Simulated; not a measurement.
SiNi: the effect of functional

The system is SiNi.

```
Ni Si
1.0
     2.94277    0.00000    0.00000
     0.00000    3.28033    0.00000
     0.00000    0.00000    4.67745
Ni Si
2 2
Direct
  0.50000 0.50000 0.34250
  0.00000 0.00000 0.65750
  0.50000 0.50000 0.84314
  0.00000 0.00000 0.15686
```

The cell is a database's computed one.

Alike in all runs:

* Program: an electronic-structure code
* Task: band structure
* Potentials or basis: all-electron LAPW, scalar-relativistic
* Basis error allowed: 0.002 eV/atom
* k mesh: 9 × 8 × 6
* Occupations: fermi-dirac, width 0.05 eV
* Spin: collinear spin, ferromagnetic start
* Starting moments: [1.0, 1.0, 0.0, 0.0] μB

Q: One run gave: pressure 0.4 GPa; largest force 0.04 eV/Å. Which functional did it use?
A. PBEsol
B. r2SCAN
C. LDA

A: B.

```csv
functional,cutoff,pressure (GPa),largest force (eV/Å)
PBEsol,270 eV (chosen from the basis error),0.2,0.09
LDA,271 eV (chosen from the basis error),-5.0,0.25
r2SCAN,270 eV (chosen from the basis error),0.4,0.04
```

Caveats: the starting moments weren't kept.

Wall-clock times with 4 atoms in the input: LDA band structure, 25 s; PBEsol band structure, 26 s; r2SCAN band structure, 43 s. They ran on 4 threads of Intel Xeon Platinum 8488C (Sapphire Rapids). This isn't a like-for-like benchmark. The hosts were shared, so the times are rough. The program was a development build.
